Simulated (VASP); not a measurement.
Runs of VASP 6.6.1 on ScF3. It takes space group Pm-3m (No. 221, cubic). Conventional cell: a = 4.012 Å, b = 4.012 Å, c = 4.012 Å, α = 90.00°, β = 90.00°, γ = 90.00°. Sc (site symmetry m-3m) has 6 F at 2.01 Å as nearest neighbours. Around F (site symmetry 4/mmm) lie 2 Sc at 2.01 Å. 

| level | gap on the mesh (eV) | pressure (GPa) | relaxed volume (Å³/atom) |
| --- | --- | --- | --- |
| vdW-DF-cx | 6.25 | 0.0 | 16.51 |
| optPBE-vdW | 6.16 | 0.0 | (b) |
| optB86b-vdW | 6.23 | 0.0 | 16.54 |
| vdW-DF2 | 6.00 | 0.0 | 17.25 |
| optB88-vdW | 6.22 | 0.0 | 16.60 |
| BEEF-vdW | 6.10 | 0.0 | 17.06 |
| rev-vdW-DF2 | 6.20 | 0.0 | 16.59 |
| vdW-DF | (a) | 0.0 | 17.26 |

Alike in all rows: task relaxation of cell and atoms; potentials or basis VASP PAW PBE potentials, release 64 (Sc_sv, F); no spin polarisation; cell relaxed; k mesh 7 × 7 × 7; cutoff (eV) 600; smearing fermi-dirac 0.05 eV.

Problem. Fill in the values left out.

Solution. (a) 6.06; (b) 16.86.

Caveats: the PAW data sets were made with another functional, which shifts forces and pressure a little; an odd mesh through Γ misses points on the zone boundary, where band edges often lie.

Runs at the PBE level aren't shown here.

Cost: 8 timed runs behind this (inputs of 4 atoms) took 99 s to 3.1 min of wall time each (median 2.2 min), on one MPI rank of Intel Xeon Platinum 8488C (Sapphire Rapids). Among them: vdW-DF-cx cell relaxation, 99 s; vdW-DF2 cell relaxation, 3.1 min. Each time covers all that its run computed. The hosts were shared with other jobs, which can slow a run.
